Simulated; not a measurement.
The system is MnAu.

```
CELL_PARAMETERS angstrom
3.20776 0.00000 0.00000
0.00000 3.20776 0.00000
0.00000 0.00000 3.20776
ATOMIC_POSITIONS crystal
Au 0.00000 0.00000 0.00000
Mn 0.50000 0.50000 0.50000
```

The cell comes from a database or a generator and needn't be the stable form of this composition.

Base run:

```yaml
Program: an electronic-structure code
Functional: PBEsol
Potentials_or_basis: built-in PAW
Cutoff: "420 eV (not typed: the program's choice for these potentials)"
k_mesh: 7 × 7 × 7
Occupations: fermi-dirac, width 0.05 eV
Spin: collinear spin, ferromagnetic start
Starting_moments: "[0.0, 2.0] μB"
Fixed_moment: 2 μB
```

Its results: pressure -19.1 GPa; site moments Au -0.08; Mn +2.15 μB.

Problem. After a change of settings the same cell gave: pressure 51.6 GPa; site moments Au +1.46; Mn +5.11 μB. Which change was it?
A. fixed moment from 2 μB to 6 μB; moments at the start from [0.0, 2.0] to [0.0, 6.0]
B. fixed moment from 2 μB to 8 μB; moments at the start from [0.0, 2.0] to [0.0, 8.0]
C. fixed moment from 2 μB to 3 μB; moments at the start from [0.0, 2.0] to [0.0, 3.0]
D. fixed moment from 2 μB to 1 μB; moments at the start from [0.0, 2.0] to [0.0, 1.0]

Solution. B.

Caveats: the total moment is fixed, so each spin has its own Fermi level; the PAW data sets come from PBE, with cores solved anew for the run's functional, which leaves a small shift of forces and pressure; the thresholds are loose for stress; the pressure on the cell as given is tens of GPa (some runs).

Cost: 7 timed runs behind this (PBEsol single point; inputs of 2 atoms) took 1.6 to 1.9 s of wall time each (median 1.7 s), on 2 threads of Intel Xeon Platinum 8375C (Ice Lake). Launch command: `dft run input.yaml --threads 2 --pin off --max-ram 5632MiB --backend cpu --events-out ev --progress --plain --runs-dir out`. The hosts were shared with other jobs. The program was a development build.
